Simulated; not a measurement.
## How the gradients follow the element M in BaF2 and its analogues

Computed with an electronic-structure code: DFT, r2SCAN, plane waves and PAW, scalar-relativistic, 500 eV cutoff. The cells come from the COD and the Materials Project (computed, not necessarily observed phases), with the atoms as given or relaxed (PBE, cell held). Spin–orbit coupling is left out, which moves gradients at and beside heavy atoms (Ba) by some per cent and at some sites by far more. All compounds take space group Pnma with the same Wyckoff sites and nearly the same cell shape, and differ in the element M (F, H, Br). Sites are named by their Wyckoff letter. V_zz in 10²¹ V/m².

```json
{"M": "F", "compound": "BaF2", "source": "MP", "cell edges (Å)": "6.714, 4.053, 7.979", "first shell of Ba on c": "9 F at 2.61–3.02 Å", "Ba on c: V_zz (η)": "-7.65 (0.78)"}
{"M": "H", "compound": "BaH2", "source": "MP", "cell edges (Å)": "6.843, 4.178, 7.891", "first shell of Ba on c": "9 H at 2.61–3.02 Å", "Ba on c: V_zz (η)": "5.24 (0.84)"}
{"M": "Br", "compound": "BaBr2", "source": "COD, relaxed", "cell edges (Å)": "8.276, 4.956, 9.919", "first shell of Ba on c": "9 Br at 3.22–3.79 Å", "Ba on c: V_zz (η)": "?"}
```

**Question.** Estimate the values withheld for BaBr2.

**Answer.** Ba on c: -4.60 (0.68).

Timing: 3 timed runs behind this (inputs of 12 atoms) took 31 s to 1.8 min of wall time each, on one thread of Arm Neoverse V1 or Arm Neoverse V2 (where recorded). Launch command: `dft run input.yaml --threads 1 --pin off --max-ram 2560MiB --backend cpu --events-out ev --progress --plain --runs-dir out`. Some hosts were shared with other jobs. The program was a development build.
